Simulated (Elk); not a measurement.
KBr in Elk: the effect of functional

Crystal: KBr.

```
CELL_PARAMETERS angstrom
0.00000 3.30000 3.30000
3.30000 0.00000 3.30000
3.30000 3.30000 0.00000
ATOMIC_POSITIONS crystal
Br 0.50000 0.50000 0.50000
K 0.00000 0.00000 0.00000
```

Alike in all runs:

```yaml
Program: Elk 11.2.3 (patched build)
Task: band structure
Potentials_or_basis: APW+lo
rgkmax: 8
k_mesh: 7 × 7 × 7
Occupations: fermi-dirac, width 0.05 eV
Spin: no spin polarisation
```

One run gave: gap on the mesh 4.30 eV. Which functional did it use?
A. TB-mBJ
B. PBEsol
C. LDA

B.

| functional | gap on the mesh (eV) |
| --- | --- |
| LDA | 4.04 |
| PBEsol | 4.30 |
| TB-mBJ | 6.96 |

Caveats: this is a model potential without an energy functional, so only levels have meaning (some runs).

Runs at the PBE level aren't shown here.

Time and hardware: 3 timed runs behind this (inputs of 2 atoms) took 13 to 68 s of wall time each, on 2 threads of Arm Neoverse V1. The hosts were shared with other jobs.
